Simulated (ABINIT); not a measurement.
Crystal: MnSe.

```
Se Mn
1.0
     0.00000    2.73429    2.73429
     2.73429    0.00000    2.73429
     2.73429    2.73429    0.00000
Se Mn
1 1
Direct
  0.50000 0.50000 0.50000
  0.00000 0.00000 0.00000
```

The cell is a database's computed one.

| Quantity | Value |
| --- | --- |
| Program | ABINIT 10.8.3 (patched build) |
| Task | relaxation of cell and atoms |
| Functional | LDA |
| Potentials or basis | PseudoDojo NC SR LDA v0.4.1 standard |
| Cutoff | 1306 eV |
| k mesh | 6 × 6 × 6 |
| Occupations | fermi-dirac, width 0.05 eV |
| Spin | collinear spin, ferromagnetic start |
| Starting moments | [0.0, 4.0] μB |

At the start: pressure -9.9 GPa; volume 20.44 Å³/atom.

How do energy, volume and symmetry change on relaxing?

Over 8 steps the energy falls by 112.9 meV/atom and the volume is 17.33 Å³/atom (-15.2 %); space group Fm-3m (No. 225, to 0.05 Å); moment 4.33 μB per cell.

The path:
| step | energy change (eV) | largest force (eV/Å) | pressure (GPa) | volume (Å³) |
| --- | --- | --- | --- | --- |
| 1 | 0.0000 | 0.0000 | -9.87 | 40.89 |
| 2 | -0.0719 | 0.0000 | -8.94 | 39.66 |
| 3 | -0.1840 | 0.0000 | 3.49 | 31.53 |
| 4 | -0.2152 | 0.0000 | 2.47 | 33.35 |
| 5 | -0.1006 | 0.0000 | -8.38 | 39.13 |
| 6 | -0.2256 | 0.0000 | 0.42 | 34.46 |
| 7 | -0.2259 | 0.0000 | 0.03 | 34.65 |
| 8 | -0.2259 | 0.0000 | 0.00 | 34.66 |

Final structure:
```
CELL_PARAMETERS angstrom
0.00000 2.58783 2.58783
2.58783 0.00000 2.58783
2.58783 2.58783 0.00000
ATOMIC_POSITIONS crystal
Se 0.50000 0.50000 0.50000
Mn 0.00000 0.00000 0.00000
```

Caveat: the volume moved by over 15 %; a cell with one magnetic atom can't hold antiferromagnetic order, which such compounds often take.

Timing: a run of the LDA cell relaxation behind this (2 atoms in its input) took 22 min on one thread of Arm Neoverse V2. Command: `abinit run.abi > log 2>&1`. The host was shared, so the time is rough.
